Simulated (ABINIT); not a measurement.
Runs of ABINIT 10.8.3 (patched build) on HgS. Symmetry: F-43m, No. 216, cubic system. The conventional cell has a = 5.852 Å, b = 5.852 Å, c = 5.852 Å, α = 90.00°, β = 90.00°, γ = 90.00°. Hg (site symmetry -43m) is surrounded by 4 S at 2.53 Å. Around S (site symmetry -43m) lie 4 Hg at 2.53 Å. Measurements of this composition are mostly on another form, of space group No. 152.

| task | level | potentials or basis | cell | k mesh | cutoff (eV) | cell freedom (optcell) | optimiser (ionmov) | cutoff smearing ecutsm (Ha) | force stop (Ha/bohr) | bands in the sums | gap on the mesh (eV) | pressure (GPa) | relaxed volume (Å³/atom) |
| --- | --- | --- | --- | --- | --- | --- | --- | --- | --- | --- | --- | --- | --- |
| single point | PBEsol | PseudoDojo NC SR PBEsol v0.4.1 standard | as given | 6 × 6 × 6 | 789 | - | - | - | - | - | none | 0.4 | - |
| single point | LDA | PseudoDojo NC SR LDA v0.4.1 standard | cell relaxed | 6 × 6 × 6 | 816 | - | - | - | - | - | none | -0.1 | - |
| relaxation of cell and atoms | PBEsol | PseudoDojo NC SR PBEsol v0.4.1 standard | relaxed | 6 × 6 × 6 | 789 | 2 | 22 | 0.5 | 2e-05 | - | none | 0.0 | 25.35 |
| relaxation of cell and atoms | LDA | PseudoDojo NC SR LDA v0.4.1 standard | relaxed | 6 × 6 × 6 | 816 | 2 | 2 | 0.5 | 2e-05 | - | none | 0.0 | (a) |
| single point | LDA | PseudoDojo NC SR LDA v0.4.1 standard | as given | 6 × 6 × 6 | 707 | - | - | - | - | - | none | - | - |
| optical spectrum | PBEsol | PseudoDojo NC SR PBEsol v0.4.1 standard | cell relaxed at zero pressure by an earlier run | 6 × 6 × 6, with 4 shifts | 898 | - | - | 0.5 | - | 19 | - | 0.0 | - |

Alike in all rows: no spin polarisation; smearing fermi-dirac 0.05 eV.

Question: Estimate the missing entries.

Answer: (a) 24.53.

Caveats: the intraband (Drude) term is left out (some runs); spectra need much finer meshes, so this one isn't converged (some runs); independent-particle spectra lack excitons (some runs).

A k mesh can miss the band edges, and the runs leave out spin-orbit coupling on Hg.

A gap of «none» marks a metal or a gap under the smearing width.

Runs at the PBE level aren't shown here.

Time and hardware: 6 timed runs behind this (inputs of 2 atoms) needed 19 s to 2.8 min of wall time each (median 67 s), on one thread of various Arm Neoverse and Intel Xeon processors. For example: PBEsol single point, 22 s; LDA single point (2 runs), 19 to 25 s each; LDA cell relaxation, 1.8 min; PBEsol cell relaxation, 1.9 min. This isn't a like-for-like benchmark. The hosts were shared with other jobs.
